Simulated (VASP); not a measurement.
EuZnGe:

```
Eu Ge Zn
1.0
     4.28011    0.00000    0.00000
    -2.14005    3.70668    0.00000
     0.00000    0.00000    8.66232
Eu Ge Zn
2 2 2
Direct
  0.00000 0.00000 0.00000
  0.00000 0.00000 0.50000
  0.33333 0.66667 0.75000
  0.66667 0.33333 0.25000
  0.33333 0.66667 0.25000
  0.66667 0.33333 0.75000
```

The cell is a database's computed one.

* Program: VASP 6.6.1
* Task: relaxation of cell and atoms
* Functional: PBE
* Potentials or basis: VASP PAW PBE potentials, release 64 (Eu, Ge_d, Zn)
* Cutoff: 600 eV
* k mesh: 7 × 7 × 3
* Occupations: fermi-dirac, width 0.05 eV
* Spin: collinear spin, ferromagnetic start
* Starting moments: [7.0, 7.0, 0.0, 0.0, 0.0, 0.0] μB

At the start: pressure 0.4 GPa; volume 22.90 Å³/atom.

Question: Where does the relaxation end?

Answer: Over 6 steps the energy falls by 2.8 meV/atom and the volume is 22.89 Å³/atom (-0.1 %); space group P6_3/mmc (No. 194, to 0.05 Å); moment 14.05 μB per cell.

Step by step:
```tsv
step	energy change (eV)	largest force (eV/Å)	pressure (GPa)	volume (Å³)
1	0.0000	0.0000	0.44	137.43
2	-0.0101	0.0000	-0.23	138.67
3	-0.0109	0.0000	-0.55	139.23
4	-0.0157	0.0000	-0.25	138.09
5	-0.0169	0.0000	0.08	137.26
6	-0.0169	0.0000	-0.05	137.34
```

Final structure:
```xyz
6
Lattice="4.3288 0.0000 0.0000 -2.1644 3.7488 0.0000 0.0000 0.0000 8.4630" Properties=species:S:1:pos:R:3 pbc="T T T"
Eu    0.0000    0.0000    0.0000
Eu    0.0000    0.0000    4.2315
Ge    0.0000    2.4992    6.3472
Ge    2.1644    1.2496    2.1157
Zn    0.0000    2.4992    2.1157
Zn    2.1644    1.2496    6.3472
```

Caveat: without U or exact exchange the f levels are misplaced, which can close gaps and shift moments and volumes.

Time and hardware: the PBE cell relaxation behind this (6 atoms in its input) needed 30 min of wall time on one MPI rank of Intel Xeon 6975P-C (Granite Rapids). The command was `mpirun -np 1 vasp_std > vasp.out`. The host was shared, so the time is rough.
